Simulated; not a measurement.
The system is Zn.

```
Zn
1.0
     2.67000    0.00000    0.00000
    -1.33500    2.31229    0.00000
     0.00000    0.00000    4.96600
Zn
2
Direct
  0.66667 0.33333 0.75000
  0.33333 0.66667 0.25000
```

```yaml
Program: an electronic-structure code
Task: relaxation of cell and atoms
Functional: BLYP
Potentials_or_basis: built-in PAW
Cutoff: "420 eV (not typed: the program's choice for these potentials)"
k_mesh: 11 × 11 × 6
Occupations: fermi-dirac, width 0.05 eV
Spin: no spin polarisation
```

At the start: volume 15.33 Å³/atom.

Where does the relaxation end?

It ends after 14 steps and the volume is 18.42 Å³/atom (+20.1 %); space group P6_3/mmc (No. 194, to 0.05 Å).

Step by step:
```tsv
step	energy change (eV)	largest force (eV/Å)	volume (Å³)
1	0.0000	0.0000	30.66
2	-0.0413	0.0000	32.58
3	-0.0595	0.0000	33.87
4	-0.0843	0.0000	34.86
5	-0.1072	0.0000	35.21
6	-0.1103	0.0000	35.05
7	-0.1103	0.0000	35.05
8	-0.1294	0.0000	35.05
9	-0.1367	0.0000	35.65
10	-0.1413	0.0000	36.85
11	-0.1413	0.0000	36.85
12	-0.1420	0.0000	36.85
13	-0.1420	0.0000	36.84
14	-0.1420	0.0000	36.84
```

Final structure:
```yaml
crystal:
  lattice:
    - [2.62160, 0.00000, 0.00000]
    - [-1.31080, 2.27037, 0.00000]
    - [0.00000, 0.00000, 6.18898]
  atoms:
    - { symbol: Zn, position: [0.66667, 0.33333, 0.75000] }
    - { symbol: Zn, position: [0.33333, 0.66667, 0.25000] }
```

Caveat: the volume moved by over 15 %; the plane-wave basis is chosen anew once the cell has moved, so the energies of steps on either side of that aren't comparable; the PAW data sets come from PBE, with cores solved anew for the run's functional, which leaves a small shift of forces and pressure.

Timing: the BLYP cell relaxation behind this (2 atoms in its input) took 14 s on 2 threads of Intel Xeon Platinum 8375C (Ice Lake), with a peak memory of 0.41 GiB. Command: `dft run input.yaml --threads 2 --pin off --max-ram 5632MiB --backend cpu --events-out ev --progress --plain --runs-dir out`. The host was shared, and the program was a development build.
